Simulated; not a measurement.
**YSb: the effect of functional**

Crystal: YSb.

```
CELL_PARAMETERS angstrom
0.00000 3.05317 3.05317
3.05317 0.00000 3.05317
3.05317 3.05317 0.00000
ATOMIC_POSITIONS crystal
Sb 0.00000 0.00000 0.00000
Y 0.50000 0.50000 0.50000
```

The cell isn't the ideal one: volume scaled by 0.96.

Alike in all runs:

* Program: an electronic-structure code
* Task: single point
* Potentials or basis: built-in PAW
* k mesh: 8 × 8 × 8
* Occupations: fermi-dirac, width 0.05 eV
* Spin: no spin polarisation

Q: One run gave: pressure 3.5 GPa. Which functional did it use?
A. LDA
B. PBEsol
C. r2SCAN

A: C.

| functional | cutoff | pressure (GPa) |
| --- | --- | --- |
| LDA | 420 eV (not typed: the program's choice for these potentials) | -1.5 |
| PBEsol | 420 eV (not typed: the program's choice for these potentials) | 0.4 |
| r2SCAN | 500 eV (not typed: the program's choice for these potentials) | 3.5 |

Caveats: the PAW data sets come from PBE, with cores solved anew for the run's functional, which leaves a small shift of forces and pressure.

Time and hardware: 3 timed runs behind this (inputs of 2 atoms) took 0.61 to 2.8 s of wall time each, on 1 to 2 threads of Intel Xeon 6975P-C (Granite Rapids) or Intel Xeon at 2.3 GHz. The hosts were shared, and the program was a development build.
